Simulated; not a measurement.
## AlRh on a mismatched substrate

The calculation used DFT PBEsol, scalar-relativistic, plane waves, PAW. Run with 420 eV cutoff, 14×14×14 k-mesh, Gaussian smearing of 0.10 eV, no spin polarisation.

Starting point, cell and atoms relaxed:

```
CELL_PARAMETERS angstrom
2.97171 0.00000 0.00000
0.00000 2.97171 0.00000
0.00000 0.00000 2.97171
ATOMIC_POSITIONS crystal
Al 0.00000 0.00000 0.00000
Rh 0.50000 0.50000 0.50000
```

The a-b plane is strained alike in both directions, as on a substrate, while c and the atoms relax within the symmetry that the strain leaves. Stress is positive in compression; energies are free energies at the smearing used, per atom. In a metal the modulus and the response of c depend on the k mesh and the smearing, and in simple metals such as Al they can be off by tens of per cent.

```csv
strain (%),c (Å),σ in plane (GPa),ΔE (meV/atom)
-4.5,3.1638,12.25,46.82
-3.0,3.0991,7.57,22.48
-1.5,3.0188,5.04,6.69
+0.0,2.9717,0.00,0.00
+1.5,2.9391,-5.56,6.97
+3.0,2.9093,-10.41,26.88
+4.5,2.8822,-14.72,58.14
```

Question: Get the biaxial modulus twice, from the stresses and from the energies of the innermost pair.

Answer: From stress: M = −Δσ/Δε = (5.04 − (-5.56)) / 0.030 = 353 GPa. Two in-plane directions each store σε/2, so the energy density is Mε²: M = (mean ΔE)/(V ε²) = 6.83 meV / (13.122 Å³ × 0.015²) × 0.16022 GPa Å³/meV = 371 GPa. The two differ by 5 %: energies of a few meV carry noise.

Question: How well does Mε², with M from the stresses, predict the outermost points?

Answer: 58.6 meV predicted against 46.8 computed at -4.5 %; 58.6 meV predicted against 58.1 computed at +4.5 %. The departures hold terms beyond second order and the noise of the energies.

Question: How does c respond, and up to what thickness can a film with 1 % or 2 % misfit stay coherent on a thick substrate?

Answer: c answers with ε_c = −0.89 ε. In an isotropic solid that ratio is 2ν/(1 − ν), so ν = r/(2 + r) = 0.31. A film of thickness h stores Mε²h per area, 35.3 mJ/m² per nm at 1 %. The Matthews–Blakeslee balance for pure edge misfit dislocations, h = b/(8πf(1 + ν)) × (ln(h/b) + 1), with b taken as the in-plane vector a = 2.97 Å, solved by iteration, gives 3.0 nm at f = 1 % and 1.0 nm at 2 %. This is an isotropic estimate in which the moduli cancel; the real Burgers vector, glide system, anisotropy and slow kinetics can shift it by a factor of a few, mostly upward.

Wall time of the runs with 2 atoms in the input, where recorded: PBEsol single point, 2 s; PBEsol cell relaxation (6 runs), 13 to 19 s each. They ran on one thread (processor not recorded). The times give a sense of scale, and aren't a controlled comparison. The program was a development build.
